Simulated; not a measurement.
BaThO₃, space group Pm-3m, band-curvature effective masses by finite differences

Run with an electronic-structure code, Python API.

The script reads `batho3.xyz`:
```text
5
Lattice="4.48 0.0 0.0 0.0 4.48 0.0 0.0 0.0 4.48" Properties=species:S:1:pos:R:3 pbc="T T T"
Ba    0.00000000    0.00000000    0.00000000
Th    2.24000000    2.24000000    2.24000000
O     2.24000000    2.24000000    0.00000000
O     0.00000000    2.24000000    2.24000000
O     2.24000000    0.00000000    2.24000000
```

Script `mass.py`:
```python
"""Effective masses of BaThO3 by finite differences."""

from dataclasses import dataclass
import warnings

import dft as az
import numpy as np


@dataclass(frozen=True)
class RunConfig:
    xc: str = "LDA"
    kgrid: tuple[int, ...] = (4, 4, 4)
    smearing: str = "fixed"


settings = RunConfig()

warnings.simplefilter("ignore", az.DeckWarning)

system = az.Crystal.from_extxyz("batho3.xyz")

model = system.calculation()
model = model.functional(settings.xc)
model = model.pseudopotentials("paw")
model = model.kpoints(*settings.kgrid).occupations(settings.smearing)
# find the band extrema among the mesh points first
out = model.band_table().run()
summary = out.report
levels = np.array(summary["eigenvalues_ev"])
filled = round(summary["n_electrons"] / 2)
edges = {"top filled band": (filled - 1, levels[:, filled - 1].argmax()), "lowest empty band": (filled, levels[:, filled].argmin())}
gap = levels[:, filled].min() - levels[:, filled - 1].max()
print(f"gap on the mesh {gap:.3f} eV")
if gap <= 0.05:
    print("no gap: band-edge masses have no meaning here")
    edges = {}
reciprocal = 2 * np.pi * np.linalg.inv(out.lattice.cell_ang).T
step = 0.03  # 1/A

# second differences give the curvature tensor; masses are hbar^2/m_e = 7.61996 eV A^2 over its eigenvalues
pairs = [(0, 1), (0, 2), (1, 2)]
moves = [sign * axis for axis in np.eye(3) for sign in (-1, 1)]
moves += [s1 * np.eye(3)[i] + s2 * np.eye(3)[j] for i, j in pairs for s1 in (1, -1) for s2 in (1, -1)]
for name, (band, index) in edges.items():
    together = int(np.sum(np.abs(levels[index] - levels[index, band]) < 2e-3))
    print(name, "at k =", np.round(summary["kpoints_frac"][index], 4), f"E = {levels[index, band]:.4f} eV, degeneracy {together}")
    centre = np.array(summary["kpoints_frac"][index]) @ reciprocal
    points = [centre] + [centre + step * move for move in moves]
    table = model.band_structure(points, intervals=1, cartesian=True).run().band_structure().channels[0].eigenvalues_ev
    if together > 1:
        level = np.flatnonzero(np.abs(levels[index] - levels[index, band]) < 2e-3)
        along = (table[1, level] + table[2, level] - 2 * table[0, level]) / step ** 2
        print("  degenerate level, no single mass tensor; masses of its branches along x:", np.round(7.61996 / along, 3), "m_e")
        continue
    e = table[:, band]
    hessian = np.diag((e[1:7:2] + e[2:7:2] - 2 * e[0]) / step ** 2)
    for (i, j), (pp, pm, mp, mm) in zip(pairs, e[7:].reshape(3, 4)):
        hessian[i, j] = hessian[j, i] = (pp - pm - mp + mm) / (4 * step ** 2)
    curvatures, axes = np.linalg.eigh(hessian)
    slope = (e[2:7:2] - e[1:7:2]) / (2 * step)
    print("  slope (eV A):", np.round(slope, 3) + 0.0, "" if np.abs(slope).max() < 0.05 else "- no extremum here, so these are local curvatures and no band-edge masses")
    for curvature, axis in zip(curvatures, axes.T):
        print(f"  principal mass {7.61996 / curvature:8.3f} m_e along", np.round(axis, 2) + 0.0)
```

```console
$ python mass.py
gap on the mesh 2.883 eV
top filled band at k = [0. 0. 0.] E = 9.9436 eV, degeneracy 3
  degenerate level, no single mass tensor; masses of its branches along x: [-0.254 -2.912 -2.912] m_e
lowest empty band at k = [0. 0. 0.] E = 12.8262 eV, degeneracy 2
  degenerate level, no single mass tensor; masses of its branches along x: [0.559 0.552] m_e
```

Caveats:
- Semilocal gaps usually lie well under measured ones.
- The computed bands are complete only to about 3.4 eV above the Fermi level.
- The starting cell is as deposited in a crystallographic database; the results hold for this polymorph, which needn't be the stable one.
- Levels are Kohn-Sham eigenvalues on this mesh, without spin-orbit coupling.
- The masses are finite-difference curvatures at extrema found on a coarse mesh, which needn't be the true band edges; a step that is long against the gap makes them too heavy. Negative values are curvatures of valence bands (the hole mass is their size). Spin-orbit coupling is left out, and light masses scale with the Kohn-Sham gap.
- The whole script took 6.1 s on 1 thread of Arm Neoverse V2, on a shared host, peak memory 0.43 GiB.

(Lines on the test bed's own set-up are left out of the output.)
